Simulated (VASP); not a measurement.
# AlGaP2 (P-4m2) in VASP: a series of runs

One crystal, AlGaP2, is run at these levels: PBE; tasks: single point, relaxation of cell and atoms.

All numbers are computed with VASP 6.6.1; they aren't measurements. Logs are shortened: lines on timing, memory, paths and dates and some standing lists are left out, and cuts for length are marked.

## Step 1: Starting point

Symmetry: P-4m2, No. 115, tetragonal system. Conventional cell: a = 3.896 Å, b = 3.896 Å, c = 5.502 Å, α = 90.00°, β = 90.00°, γ = 90.00°. Al (site symmetry -4m2) has 4 P at 2.38 Å as nearest neighbours. Around Ga (site symmetry -4m2) lie 4 P at 2.39 Å. P (site symmetry 2mm) is surrounded by 2 Al at 2.38 Å and 2 Ga at 2.39 Å.

The cell comes from a database or a generator and needn't be the stable form of this composition.

## Step 2: Single point, PBE

File INCAR:

```
ALGO = Fast ; EDIFF = 1E-7
ENCUT = 520 ; GGA = PE
ISIF = 2 ; ISMEAR = 0
LASPH = True ; LCHARG = False
LREAL = False ; LWAVE = False
NBANDS = 21 ; NELM = 60
PREC = Accurate ; SIGMA = 0.02
```

File KPOINTS:

```
k-points
0
Gamma
  8 8 6
```

File POSCAR:

```
AlGaP2
1.0
    3.8960751192      0.0000000000      0.0000000000
    0.0000000000      3.8960751192      0.0000000000
    0.0000000000      0.0000000000      5.5019998705
Al Ga P
1 1 2
Direct
    0.5000000000      0.5000000000      0.5000000000
    0.0000000000      0.0000000000      0.0000000000
    0.0000000000      0.5000000000      0.2511565114
    0.5000000000      0.0000000000      0.7488434886
```

Potentials or basis: VASP PAW PBE potentials, release 64 (Al, Ga_d, P).

Run with:

```
> cat potpaw_PBE.64/Al/POTCAR potpaw_PBE.64/Ga_d/POTCAR potpaw_PBE.64/P/POTCAR > POTCAR
> mpirun -np 1 vasp_std > vasp.out
```

OUTCAR:

```text
EDIFF = 1E-7
   ENCUT = 520
   GGA = PE
   ISIF = 2
   ISMEAR = 0
   LASPH = True
   LREAL = False
   NELM = 60
   PREC = Accurate

 ion  position               nearest neighbor table
   1  0.500  0.500  0.500-   3 2.38   4 2.38   4 2.38   3 2.38
   2  0.000  0.000  0.000-   3 2.39   4 2.39   3 2.39   4 2.39
   3  0.000  0.500  0.251-   1 2.38   1 2.38   2 2.39   2 2.39
   4  0.500  0.000  0.749-   1 2.38   1 2.38   2 2.39   2 2.39

  LATTYP: Found a simple tetragonal cell.
 ALAT       =     3.8960751192
 C/A-ratio  =     1.4121903973

  Lattice vectors:

 A1 = (   3.8960751192,   0.0000000000,   0.0000000000)
 A2 = (   0.0000000000,   3.8960751192,   0.0000000000)
 A3 = (   0.0000000000,   0.0000000000,   5.5019998705)

Analysis of symmetry for initial positions (statically):
=====================================================================
 Subroutine PRICEL returns:
 Original cell was already a primitive cell.

 Routine SETGRP: Setting up the symmetry group for a
 simple tetragonal supercell.

 Subroutine GETGRP returns: Found  8 space group operations
 (whereof  8 operations were pure point group operations)
 out of a pool of 16 trial point group operations.

The static configuration has the point symmetry D_2d.

Analysis of symmetry for dynamics (positions and initial velocities):
=====================================================================
 Subroutine PRICEL returns:
 Original cell was already a primitive cell.

 Routine SETGRP: Setting up the symmetry group for a
 simple tetragonal supercell.

 Subroutine GETGRP returns: Found  8 space group operations
 (whereof  8 operations were pure point group operations)
 out of a pool of 16 trial point group operations.

The dynamic configuration has the point symmetry D_2d.

 Subroutine INISYM returns: Found  8 space group operations
 (whereof  8 operations are pure point group operations),
 and found     1 'primitive' translations

----------------------------------------------------------------------------------------

                                     Primitive cell

  volume of cell :      83.5171

  direct lattice vectors                    reciprocal lattice vectors
     3.896075119  0.000000000  0.000000000     0.256668562  0.000000000  0.000000000
     0.000000000  3.896075119  0.000000000     0.000000000  0.256668562  0.000000000
     0.000000000  0.000000000  5.501999870     0.000000000  0.000000000  0.181752094

  length of vectors
     3.896075119  3.896075119  5.501999870     0.256668562  0.256668562  0.181752094

  position of ions in fractional coordinates (direct lattice)
     0.500000000  0.500000000  0.500000000
     0.000000000  0.000000000  0.000000000
     0.000000000  0.500000000  0.251156511
     0.500000000  0.000000000  0.748843489

  ion indices of the primitive-cell ions
   primitive index   ion index
                 1           1
                 2           2
                 3           3
                 4           4

----------------------------------------------------------------------------------------

 KPOINTS: k-points

Automatic generation of k-mesh.
 Grid dimensions read from file:
 generate k-points for:    8    8    6

 Generating k-lattice:

  Cartesian coordinates                     Fractional coordinates (reciprocal lattice)
     0.032083570  0.000000000  0.000000000     0.125000000  0.000000000  0.000000000
     0.000000000  0.032083570  0.000000000     0.000000000  0.125000000  0.000000000
     0.000000000  0.000000000  0.030292016     0.000000000  0.000000000  0.166666667

  Length of vectors
     0.032083570  0.032083570  0.030292016

  Shift w.r.t. Gamma in fractional coordinates (k-lattice)
     0.000000000  0.000000000  0.000000000

 Subroutine IBZKPT returns following result:
 ===========================================

 Found     60 irreducible k-points:

 Following reciprocal coordinates:
            Coordinates               Weight
  0.000000  0.000000  0.000000      1.000000
  0.125000  0.000000  0.000000      4.000000
  0.250000  0.000000  0.000000      4.000000
  0.375000  0.000000  0.000000      4.000000
  0.500000  0.000000  0.000000      2.000000
  0.125000  0.125000  0.000000      4.000000
[... 16 lines left out ...]
  0.375000  0.125000  0.166667     16.000000
  0.500000  0.125000  0.166667      8.000000
 [... further k-points ...]
   k-points           NKPTS =     60   k-points in BZ     NKDIM =     60   number of bands    NBANDS=     21
   number of dos      NEDOS =    301   number of ions     NIONS =      4
   total plane-waves  NPLWV =  37800
   dimension x,y,z NGX =    30 NGY =   30 NGZ =   42
   dimension x,y,z NGXF=    60 NGYF=   60 NGZF=   84
   ions per type =               1   1   2
   NGX,Y,Z   is equivalent  to a cutoff of  12.80, 12.80, 12.69 a.u.
   NGXF,Y,Z  is equivalent  to a cutoff of  25.60, 25.60, 25.38 a.u.
 SYSTEM =  unknown system
   PREC   = accura    normal or accurate (medium, high low for compatibility)
   ISTART =      0    job   : 0-new  1-cont  2-samecut
   ICHARG =      2    charge: 1-file 2-atom 10-const
   ISPIN  =      1    spin polarized calculation?
   LNONCOLLINEAR =      F non collinear calculations
   LSORBIT =      F    spin-orbit coupling
   LASPH  =      T    aspherical Exc in radial PAW
   ENCUT  =  520.0 eV  38.22 Ry    6.18 a.u.   7.24  7.24 10.23*2*pi/ulx,y,z
   NELM   =     60;   NELMIN=  2; NELMDL= -5     # of ELM steps
   EDIFF  = 0.1E-06   stopping-criterion for ELM
   LREAL  =      F    real-space projection
   EDIFFG = 0.1E-05   stopping-criterion for IOM
   NSW    =      0    number of steps for IOM
   IBRION =     -1    ionic relax: 0-MD 1-quasi-New 2-CG
   NFREE  =      0    steps in history (QN), initial steepest desc. (CG)
   ISIF   =      2    stress and relaxation
   ISYM   =      2    0-nonsym 1-usesym 2-fastsym
   POTIM  = 0.5000    time-step for ionic-motion
   TEBEG  =    0.0;   TEEND  =   0.0 temperature during run
   PSTRESS=    0.0 pullay stress
   NELECT =      26.0000    total number of electrons
   NUPDOWN=      -1.0000    fix difference up-down
   EMIN   =  10.00;   EMAX   =-10.00  energy-range for DOS
   EFERMI =   0.00;   METHOD = LEGACY
   ISMEAR =     0;   SIGMA  =   0.02  broadening in eV -4-tet -1-fermi 0-gaus
   EFERMI_NEDOS =   21; number of points for ismear=-14 and -15
   IALGO  =     68    algorithm
   IMIX   =      4    mixing-type and parameters
     AMIX     =   0.40;   BMIX     =  1.00
     AMIX_MAG =   1.60;   BMIX_MAG =  1.00
  volume/ion in A,a.u.               =      20.88       140.90
  Fermi-wavevector in a.u.,A,eV,Ry     =   1.109535  2.096716 16.749686  1.231067
  Thomas-Fermi vector in A             =   2.246075
   LORBIT       =      0    0 simple, 1 ext, 2 COOP (PROOUT), +10 PAW based schemes
   GGA     = PE    functional components
   LHFCALC =     F    Hartree Fock is set to
   AEXX    =    0.0000 exact exchange contribution
   IVDW    =     0    specifies the selected vdW correction
   LEPSILON=     F    determine dielectric tensor
   LRPA    =     F    only Hartree local field effects (RPA)
 non-spin polarized calculation
 RMM-DIIS sequential band-by-band and
 Gauss-broadening in eV      SIGMA  =   0.02
  energy-cutoff  :      520.00
  volume of cell :       83.52
 maximum number of plane-waves:      2292
 NGX is ok and might be reduce to    30
   NGX = 15   NGY = 15   NGZ = 21

 number of electron      25.9999993 magnetization

 Free energy of the ion-electron system (eV)
  ---------------------------------------------------
  ext. energy  EPLUGINS =         0.00000000
  ---------------------------------------------------
  free energy    TOTEN  =       -19.49231455 eV

  energy without entropy =      -19.49231455  energy(sigma->0) =      -19.49231455

 E-fermi :   4.4945     XC(G=0):  -9.4011

 val. band max:        4.3371254374   @ k =   0.0000   0.0000   0.0000
 cond. band min:       6.0026183833   @ k =   0.5000   0.0000   0.5000
 fundamental gap:      1.6654929459
 Fermi energy:         4.4945495592

 k-point     1 :       0.0000    0.0000    0.0000
  band No.  band energies     occupation
      1     -10.0169      2.00000
      2      -9.9378      2.00000
      3      -9.9378      2.00000
      4      -9.8929      2.00000
      5      -9.8663      2.00000
      6      -7.4781      2.00000
[... 13 lines left out ...]
     20      13.5043      0.00000
     21      13.6257      0.00000

 k-point     2 :       0.1250    0.0000    0.0000
  band No.  band energies     occupation
      1     -10.0129      2.00000
      2      -9.9440      2.00000
      3      -9.9375      2.00000
      4      -9.8909      2.00000
      5      -9.8680      2.00000
      6      -7.3571      2.00000
[... 13 lines left out ...]
     20      12.8306      0.00000
     21      13.3855      0.00000

 k-point     3 :       0.2500    0.0000    0.0000
  band No.  band energies     occupation
      1     -10.0040      2.00000
      2      -9.9579      2.00000
      3      -9.9368      2.00000
      4      -9.8857      2.00000
      5      -9.8720      2.00000
      6      -7.0062      2.00000
[... 13 lines left out ...]
     20      11.9990      0.00000
     21      12.6311      0.00000

 k-point     4 :       0.3750    0.0000    0.0000
  band No.  band energies     occupation
      1      -9.9980      2.00000
      2      -9.9691      2.00000
      3      -9.9361      2.00000
      4      -9.8801      2.00000
      5      -9.8761      2.00000
      6      -6.4693      2.00000
[... 13 lines left out ...]
     20      11.2437      0.00000
     21      11.4798      0.00000

 k-point     5 :       0.5000    0.0000    0.0000
  band No.  band energies     occupation
      1      -9.9972      2.00000
      2      -9.9721      2.00000
      3      -9.9358      2.00000
      4      -9.8778      2.00000
      5      -9.8776      2.00000
      6      -5.9433      2.00000
[... 13 lines left out ...]
     20      10.5061      0.00000
     21      10.6104      0.00000

 k-point     6 :       0.1250    0.1250    0.0000
  band No.  band energies     occupation
      1     -10.0089      2.00000
      2      -9.9473      2.00000
      3      -9.9391      2.00000
      4      -9.8891      2.00000
      5      -9.8698      2.00000
      6      -7.2370      2.00000
[... 13 lines left out ...]
     20      12.0349      0.00000
     21      12.8780      0.00000

 k-point     7 :       0.2500    0.1250    0.0000
  band No.  band energies     occupation
      1     -10.0008      2.00000
      2      -9.9593      2.00000
      3      -9.9380      2.00000
      4      -9.8846      2.00000
      5      -9.8741      2.00000
      6      -6.8889      2.00000
[... 13 lines left out ...]
     20      11.3842      0.00000
     21      11.7887      0.00000
[... 291 lines left out ...]
      1      -9.9982      2.00000
      2      -9.9722      2.00000
      3      -9.9359      2.00000
      4      -9.8778      2.00000
      5      -9.8771      2.00000
      6      -5.9120      2.00000
[... 13 lines left out ...]
     20      11.6168      0.00000
     21      11.9347      0.00000

 k-point    21 :       0.1250    0.1250    0.1667
  band No.  band energies     occupation
      1     -10.0100      2.00000
      2      -9.9473      2.00000
      3      -9.9393      2.00000
      4      -9.8887      2.00000
      5      -9.8697      2.00000
      6      -7.1358      2.00000
[... 13 lines left out ...]
     20      11.6041      0.00000
     21      12.1883      0.00000

 k-point    22 :       0.2500    0.1250    0.1667
  band No.  band energies     occupation
      1     -10.0019      2.00000
      2      -9.9593      2.00000
      3      -9.9381      2.00000
      4      -9.8841      2.00000
      5      -9.8741      2.00000
      6      -6.7951      2.00000
[... 13 lines left out ...]
     20      10.4449      0.00000
     21      12.1579      0.00000

 k-point    23 :       0.3750    0.1250    0.1667
  band No.  band energies     occupation
      1      -9.9972      2.00000
      2      -9.9692      2.00000
      3      -9.9359      2.00000
      4      -9.8789      2.00000
      5      -9.8783      2.00000
      6      -6.2823      2.00000
[... 13 lines left out ...]
     20      11.0517      0.00000
     21      12.0652      0.00000

 k-point    24 :       0.5000    0.1250    0.1667
  band No.  band energies     occupation
      1      -9.9972      2.00000
      2      -9.9716      2.00000
      3      -9.9350      2.00000
      4      -9.8802      2.00000
      5      -9.8763      2.00000
      6      -5.8048      2.00000
[... 13 lines left out ...]
     20      10.9839      0.00000
     21      11.3684      0.00000

 [... further k-points ...]
[... 5 lines left out ...]
  --------------------------------------------------------------------------------------
  -------------------------------------------------------------------------------------
  Total       -0.0122736     -0.0122736     -0.0074275      0.0000000      0.0000000      0.0000000
  in kB       -0.2354553     -0.2354553     -0.1424872      0.0000000      0.0000000      0.0000000
  external PRESSURE =      -0.2044660 kB  Pullay stress =       0.0000000 kB

 VOLUME and BASIS-vectors are now :
 -----------------------------------------------------------------------------
  energy-cutoff  :      520.00
  volume of cell :       83.52
      direct lattice vectors                 reciprocal lattice vectors
     3.896075119  0.000000000  0.000000000     0.256668562  0.000000000  0.000000000
     0.000000000  3.896075119  0.000000000     0.000000000  0.256668562  0.000000000
     0.000000000  0.000000000  5.501999870     0.000000000  0.000000000  0.181752094

 POSITION                                       TOTAL-FORCE (eV/Angst)
 -----------------------------------------------------------------------------------
      1.94804      1.94804      2.75100         0.000000      0.000000      0.000000
      0.00000      0.00000      0.00000         0.000000     -0.000000      0.000000
      0.00000      1.94804      1.38186         0.000000     -0.000000      0.007435
      1.94804      0.00000      4.12014         0.000000     -0.000000     -0.007435
 -----------------------------------------------------------------------------------
    total drift:                                0.000000     -0.000000      0.000000

  FREE ENERGIE OF THE ION-ELECTRON SYSTEM (eV)
  ---------------------------------------------------
  free  energy   TOTEN  =       -19.4923145538 eV

  energy  without entropy=      -19.4923145538  energy(sigma->0) =      -19.49231455
```

Wall time 50 s (1 thread of Intel Xeon 6975P-C (Granite Rapids), shared host); peak memory 0.25 GiB.

Results:

* Free energy: -19.4923 eV
* Pressure: 0.0 GPa
* Largest force: 0.007 eV/Å
* Band gap on the k mesh: 1.67 eV, indirect (least direct gap 1.74 eV)

Forces in eV/Å, atoms in the order of the input:
```
Al   0.000  0.000  0.000
Ga   0.000  0.000  0.000
P    0.000  0.000  0.007
P    0.000  0.000 -0.007
```

(Continued in part 2 of 2.)
